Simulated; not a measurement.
# Be3P2, one structure, two calculations

Cell: a computed structure from the Materials Project (it need not be an observed phase), taken as it stands.

Space group Ia-3 (No. 206); a = 10.1944 Å.

```
site  Wyckoff  site symmetry       x       y       z
  Be      48e              1  0.3758  0.6196  0.3712
 P25      24d            2..  0.0000  0.2500  0.2564
 P34       8a           .-3.  0.0000  0.5000  0.0000
```

One atom of each set is listed; the run and its k-mesh use a cell of 40 atoms with edges of 8.83, 8.83, 8.83 Å.

First run. Method: Kohn–Sham DFT, PBE, plane waves and PAW, scalar-relativistic, 420 eV cutoff, Γ-centred 4×4×4 k-points, Fermi–Dirac smearing 0.02 eV.

```csv
site,V_zz (10²¹ V/m²),η
Be,-0.23,0.40
P25,1.42,0.25
P34,-3.96,0.00
```

Second run. The same atoms and settings, except that the functional is r2SCAN and the cutoff is 500 eV.

(1) Given the first result, estimate the second.

Results:

(1) 

```csv
site,V_zz,η,change of V_zz
Be,-0.22,0.42,+0.01
P25,1.37,0.18,-0.05
P34,-4.00,0.00,-0.04
```

The largest change of V_zz is on P25, from 1.42 to 1.37. In per cent, |V_zz| changes by -4 to +1 on P (all sites that start above 0.5).

For the first run: With a gap of 0.9 eV on this mesh, small gradients can still move by 0.1 × 10²¹ V/m² or more as the k-mesh gets denser.

Of two timed runs behind this (inputs of 40 atoms), the shorter needed 67 s of wall time and the longer 2.2 min, on one thread of Arm Neoverse V1. Launch command: `dft run input.yaml --threads 1 --pin off --max-ram 2560MiB --backend cpu --events-out ev --progress --plain --runs-dir out`. The hosts were shared with other jobs. The program was a development build.
